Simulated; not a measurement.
# How much do the gradients of CsMgPO4 depend on the method?

Cell: a COD entry whose atoms were relaxed with PBE, the cell held.

Space group P2_1/c (No. 14); a = 5.5034, b = 8.9550, c = 10.9927 Å, β = 119.35°.

| site | Wyckoff | site symmetry | x | y | z |
| --- | --- | --- | --- | --- | --- |
| Cs | 4e | 1 | 0.5428 | 0.9969 | 0.7902 |
| Mg | 4e | 1 | 0.1604 | 0.8182 | 0.4198 |
| P | 4e | 1 | 0.8246 | 0.7036 | 0.0850 |
| O13 | 4e | 1 | 0.5287 | 0.7620 | 0.9793 |
| O17 | 4e | 1 | 0.8980 | 0.7579 | 0.2327 |
| O21 | 4e | 1 | 0.0370 | 0.7671 | 0.0436 |
| O25 | 4e | 1 | 0.8308 | 0.5317 | 0.0829 |

One atom of each set is listed.

First run. All values are calculated (DFT, PBE, plane waves and PAW, scalar-relativistic, 420 eV cutoff, Γ-centred 4×3×2 k-points, Fermi–Dirac smearing 0.02 eV), not measured.

```csv
site,V_zz (10²¹ V/m²),η
Cs,2.47,0.89
Mg,0.47,0.30
P,0.21,0.71
O13,8.88,0.08
O17,9.13,0.10
O21,8.73,0.08
O25,9.25,0.02
```

Second run. The same atoms and settings, except that spin–orbit coupling is included (fully relativistic PAW files).

(1) Given the first result, estimate the second.

Results:

(1) 

| site | V_zz | η | change of V_zz |
| --- | --- | --- | --- |
| Cs | 2.47 | 0.89 | 0.00 |
| Mg | 0.47 | 0.30 | 0.00 |
| P | 0.21 | 0.71 | 0.00 |
| O13 | 8.88 | 0.08 | 0.00 |
| O17 | 9.13 | 0.10 | 0.00 |
| O21 | 8.73 | 0.08 | 0.00 |
| O25 | 9.25 | 0.02 | 0.00 |

No V_zz moves by more than 0.01.

The database positions were far from equilibrium, so the relaxed structure may not be the compound's real one.

Cost: of two timed runs behind this (inputs of 28 atoms), the shorter needed 3.5 min of wall time and the longer 7.7 min, on one thread of Intel Xeon 6975P-C (Granite Rapids). Launch command: `dft run input.yaml --threads 1 --pin off --max-ram 3072MiB --backend cpu --events-out ev --progress --plain --runs-dir out`. The hosts were shared with other jobs. The program was a development build.
